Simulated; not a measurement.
# Two runs on HfB

The geometry is COD entry 1511179, unchecked; take it as a test cell. The listed cell was then made from it by scaling, straining or moving an atom.

First run: DFT, r2SCAN, all-electron LAPW, scalar-relativistic.

Command: `dft run input.yaml --threads 1 --pin off --max-ram 2048MiB --backend cpu --events-out ev --progress --plain --runs-dir out` The run took about 190 s on 1 thread of a shared machine.

```yaml
crystal:
  lattice:
    - [0.0, 2.31, 2.31]
    - [2.31, 0.0, 2.31]
    - [2.31, 2.31, 0.0]
  atoms:
    - { symbol: Hf, position: [0.50786298, 0.51876825, 0.48312823] }
    - { symbol: B, position: [-0.00311292, -0.00160108, -0.01918699] }
kpoints:
  mp_grid: { grid: [8, 8, 8] }
scf:
  occupations: { method: fermi_dirac, width: 0.05 }
hamiltonian:
  xc: r2scan
  pseudopotentials: { kind: all_electron, lapw: { basis_error: 0.001 } }
output:
  forces: true
  stress: true
relax:
  f_tol: 0.01
  max_steps: 80
```

Result: converged; relaxed volume 12.326 Å³/atom; 20 SCF iterations in all.

Spin polarisation is left out, and whether a magnetic state lies lower isn't shown here.

No spin–orbit coupling, which matters for the heavy atoms here.

A second input differs as follows:

```diff
@@ -11,4 +11,5 @@
 scf:
   occupations: { method: fermi_dirac, width: 0.05 }
+  max_iter: 75
 hamiltonian:
   xc: r2scan
@@ -19,4 +20,4 @@
 relax:
   f_tol: 0.01
-  max_steps: 80
+  max_steps: 2
```

What is wrong with it, and what does the program do?

The fault is too few relaxation steps. The run did not converge (14 SCF iterations in all). The log ends:
```
--- Forces (eV/Å), atoms counted from 1 ---
  atom   1  Hf    -0.08706536    -0.05017714    -0.12300565
  atom   2  B      0.08706794     0.05017899     0.12300812
  max |Σ_I F_I| component: 2.57e-6 eV/Å
--- Stress (GPa, compression-positive) ---
       29.125135      -0.004779      -0.011807
       -0.004779      29.109703      -0.006782
       -0.011807      -0.006782      29.148107
  P = ⅓ Tr σ = 29.1276 GPa (291.276 kbar)
End of that report.
this run last wrote the structure of step 2 to <dir>
Error: geometry relaxation did not converge after 2 steps: max|allowed force component| = 1.23e-1 eV/Å (threshold 1.0e-2). Raise `relax.max_steps` over both its present limit and 2, loosen `relax.f_tol`, or start from a geometry closer to equilibrium. Where this run's directory can be resumed (`checkpoint.write`), a resume goes on for up to `relax.max_steps` more
```
